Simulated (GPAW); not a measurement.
Crystal: Zn.

```
Zn
1.0
     2.67000    0.00000    0.00000
    -1.33500    2.31229    0.00000
     0.00000    0.00000    4.96600
Zn
2
Cartesian
  1.3350 0.7708 3.7245
  0.0000 1.5415 1.2415
```

| Property | Result |
| --- | --- |
| Program | GPAW 26.7.0 |
| Task | relaxation of cell and atoms |
| Functional | PBEsol |
| Dispersion | D4 |
| Potentials or basis | PAW data sets generated in the run's folder for this functional |
| Cutoff | 600 eV |
| Basis | pw |
| k mesh | 10 × 10 × 5 |
| Occupations | fermi-dirac, width 0.05 eV |
| Spin | no spin polarisation |

At the start: pressure -7.8 GPa; volume 15.33 Å³/atom.

Q: How do energy, volume and symmetry change on relaxing?

A: Over 6 steps the energy falls by 39.0 meV/atom and the volume is 13.84 Å³/atom (-9.7 %); space group P6_3/mmc (No. 194, to 0.05 Å).

The path:
```tsv
step	energy change (eV)	largest force (eV/Å)	pressure (GPa)	volume (Å³)
1	0.0000	0.0000	-7.79	30.66
2	-0.0224	0.0000	-6.79	30.17
3	-0.0743	0.0000	1.40	27.44
4	-0.0766	0.0000	-0.29	27.87
5	-0.0769	0.0000	-0.20	27.84
6	-0.0779	0.0000	0.10	27.67
```

Final structure:
```
Zn
1.0
     2.58589    0.00000    0.00000
    -1.29294    2.23944    0.00000
     0.00000    0.00000    4.77896
Zn
2
Cartesian
  1.2929 0.7465 3.5842
  0.0000 1.4930 1.1947
```

Caveat: the real-space grid changes only in steps as the cell moves; pairwise dispersion overbinds metals, which lowers pressure and volume.

Cost: the PBEsol+D4 cell relaxation behind this (2 atoms in its input) took 3.5 min of wall time on one thread of Intel Xeon at 2.5 GHz (Skylake/Cascade Lake). The host was shared with other jobs, which can slow a run.
